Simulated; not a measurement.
# Band structure of Sr₂N

```
Sr N
1.0
     1.88110    1.08605    6.52967
    -1.88110    1.08605    6.52967
     0.00000   -2.17211    6.52967
Sr N
2 1
Direct
  0.26390 0.26390 0.26390
  0.73610 0.73610 0.73610
  0.00000 0.00000 0.00000
```

Atom numbers follow the list: Sr1, Sr2, N3.

The cell is COD entry 1535927, as deposited and not checked against the literature; nothing was relaxed.

Theory: DFT, PBE, all-electron LAPW, scalar-relativistic.

Settings: a Γ-centred 8×8×8 k mesh, Fermi–Dirac smearing of 0.03 eV, basis error target 1 meV/atom, no spin polarisation.

Points in fractions of the reciprocal vectors of this cell: Γ (0, 0, 0), T (0.5, 0.5, 0.5), H2 (0.815, 0.185, 0.5), H0 (0.5, -0.185, 0.185), L (0.5, 0, 0), S0 (0.343, -0.343, 0), S2 (0.657, 0, 0.343), F (0.5, 0, 0.5). The path joins them by straight lines in the order Γ–T–H2–H0–L–Γ–S0–S2–F; legs that retrace an earlier one aren't tabulated. Energies are in eV from the Fermi level.

(1) Metal or insulator at this level of theory?

(2) Tabulate bands 26 to 33, counted from the lowest band of the run, along the path.

Results:

(1) No gap opens: metallic or semimetallic.

(2) 
```
k (1/Å)  point  band 26  band 27  band 28  band 29  band 30  band 31  band 32  band 33
   0.00      Γ   -16.62   -11.68    -2.77    -1.95    -1.46    -1.46     3.29     3.30
   0.12          -16.62   -11.67    -2.87    -1.76    -1.46    -1.46     2.74     3.62
   0.24          -16.63   -11.66    -3.04    -1.45    -1.45    -1.35     2.04     3.74
   0.36          -16.63   -11.64    -3.16    -1.45    -1.45    -0.88     1.37     3.80
   0.48      T   -16.63   -11.64    -3.20    -1.45    -1.45    -0.63     1.05     3.82
   0.74          -16.64   -11.59    -2.89    -1.70    -1.41    -0.59     1.60     2.53
   1.01          -16.68   -11.51    -2.23    -1.94    -1.40    -0.29     1.72     2.17
   1.27          -16.70   -11.47    -1.92    -1.83    -1.37     0.42     1.56     1.76
   1.53     H2   -16.74   -11.44    -1.77    -1.75    -1.32     0.94     1.44     1.78
   1.62          -16.74   -11.44    -1.76    -1.74    -1.31     0.93     1.42     1.83
   1.70          -16.74   -11.44    -1.76    -1.74    -1.31     0.93     1.41     1.85
   1.79          -16.74   -11.44    -1.76    -1.74    -1.31     0.93     1.42     1.83
   1.87     H0   -16.74   -11.44    -1.77    -1.75    -1.32     0.94     1.44     1.78
   2.03          -16.73   -11.44    -1.82    -1.63    -1.33     0.81     1.30     2.23
   2.18          -16.73   -11.46    -2.00    -1.48    -1.34     0.66     1.11     2.04
   2.33          -16.72   -11.48    -2.20    -1.34    -1.33     0.59     0.90     1.82
   2.49      L   -16.70   -11.49    -2.29    -1.34    -1.27     0.56     0.81     1.76
   2.73          -16.69   -11.49    -2.32    -1.46    -1.28    -0.16     1.45     2.03
   2.98          -16.64   -11.53    -2.36    -1.97    -1.33    -0.57     1.94     2.66
   3.22          -16.62   -11.62    -2.54    -2.24    -1.42    -1.01     2.64     3.36
   3.47      Γ   -16.62   -11.68    -2.77    -1.95    -1.46    -1.46     3.29     3.30
   3.75          -16.62   -11.61    -2.44    -2.30    -1.40    -0.89     2.48     3.43
   4.04          -16.63   -11.50    -2.31    -1.85    -1.34    -0.27     1.88     2.69
   4.32          -16.68   -11.46    -1.99    -1.57    -1.34     0.32     1.76     2.09
   4.61     S0   -16.74   -11.44    -1.76    -1.74    -1.31     0.93     1.41     1.85
   4.69          -16.74   -11.44    -1.75    -1.74    -1.31     0.92     1.41     1.88
   4.77          -16.74   -11.44    -1.76    -1.73    -1.32     0.92     1.40     1.90
   4.85          -16.74   -11.44    -1.75    -1.74    -1.31     0.92     1.41     1.88
   4.94     S2   -16.74   -11.44    -1.76    -1.74    -1.31     0.93     1.41     1.85
   5.07          -16.71   -11.45    -1.99    -1.62    -1.30     0.89     1.39     1.73
   5.20          -16.70   -11.47    -2.24    -1.49    -1.30     0.72     1.25     1.68
   5.33          -16.69   -11.49    -2.43    -1.36    -1.30     0.53     1.09     1.65
   5.46      F   -16.69   -11.50    -2.50    -1.30    -1.30     0.45     1.03     1.65
```

Timing: the run behind this (3 atoms in its input) took 44 s of wall time on one thread (processor not recorded). The program was a development build.
